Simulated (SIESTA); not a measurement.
MgO2:

```
Mg O
1.0
     4.82861    0.00000    0.00000
     0.00000    4.82861    0.00000
     0.00000    0.00000    4.82861
Mg O
4 8
Cartesian
  0.0000 0.0000 0.0000
  2.4143 0.0000 2.4143
  2.4143 2.4143 0.0000
  0.0000 2.4143 2.4143
  2.8461 4.3968 0.4318
  4.3968 0.4318 2.8461
  0.4318 2.8461 4.3968
  1.9825 1.9825 1.9825
  2.8461 2.8461 2.8461
  4.3968 1.9825 0.4318
  0.4318 4.3968 1.9825
  1.9825 0.4318 4.3968
```

The cell is a database's computed one.

| Quantity | Value |
| --- | --- |
| Program | SIESTA 5.4.2 |
| Task | single point |
| Functional | PBE |
| Potentials or basis | PseudoDojo 0.4 standard (PBE files) |
| Basis | DZP (energy shift 0.003 Ry; two zetas on semicore shells) |
| Grid cutoff | 800 Ry |
| Energy shift | 0.003 Ry |
| k mesh | 6 × 6 × 6 |
| Occupations | fermi-dirac, width 0.05 eV |
| Spin | no spin polarisation |

On this cell: pressure 9.1 GPa; largest force 0.154 eV/Å; band gap on the k mesh 3.86 eV, indirect (least direct gap 3.98 eV).

The same run follows on a disturbed copy (atoms moved at random, drawn with an rms of 0.05 Å):

```xyz
12
Lattice="4.8286 0.0000 0.0000 0.0000 4.8286 0.0000 0.0000 0.0000 4.8286" Properties=species:S:1:pos:R:3 pbc="T T T"
Mg   -0.0222   -0.0440   -0.0429
Mg    2.4026   -0.0456    2.4105
Mg    2.4010    2.3777   -0.0171
Mg    0.0226    2.4314    2.4017
O     2.8647    4.3586    0.3944
O     4.3668    0.4272    2.8353
O     0.4399    2.8368    4.4186
O     2.0539    1.9843    1.9240
O     2.8321    2.8730    2.8870
O     4.3859    2.0452    0.4740
O     0.4403    4.3574    2.0187
O     1.9934    0.4084    4.3776
```

Problem. What does the disturbed cell give?

Solution. The energy moves by +16.2 meV/atom; pressure 9.4 GPa; largest force 1.039 eV/Å; band gap on the k mesh 3.54 eV, indirect (least direct gap 3.65 eV).

Forces in eV/Å, atoms in the order of the input:
```
Mg   0.263  0.544  0.504
Mg   0.128  0.484 -0.330
Mg   0.218  0.145 -0.031
Mg  -0.117 -0.482  0.394
O   -0.235  0.065  0.270
O    0.395  0.035 -0.069
O    0.266  0.115 -0.538
O   -0.438 -0.021  0.942
O    0.191 -0.696 -0.632
O   -0.161 -0.989 -0.183
O   -0.233  0.659 -0.423
O   -0.269  0.127  0.102
```

Stress tensor (GPa, compression positive):
```
 8.99  1.31 -0.25
 1.31  9.50 -1.88
-0.25 -1.88  9.73
```

Caveats: the basis of atomic orbitals isn't converged, which shifts pressures, moduli and gaps.

A k mesh can miss the band edges.

Of two timed runs behind this (PBE single point; inputs of 12 atoms), the shorter took 2.7 min of wall time and the longer 2.9 min, on one thread of Arm Neoverse V1. Launch command: `siesta < MgO2.fdf > MgO2.out 2>&1`. The hosts were shared with other jobs, which can slow a run.
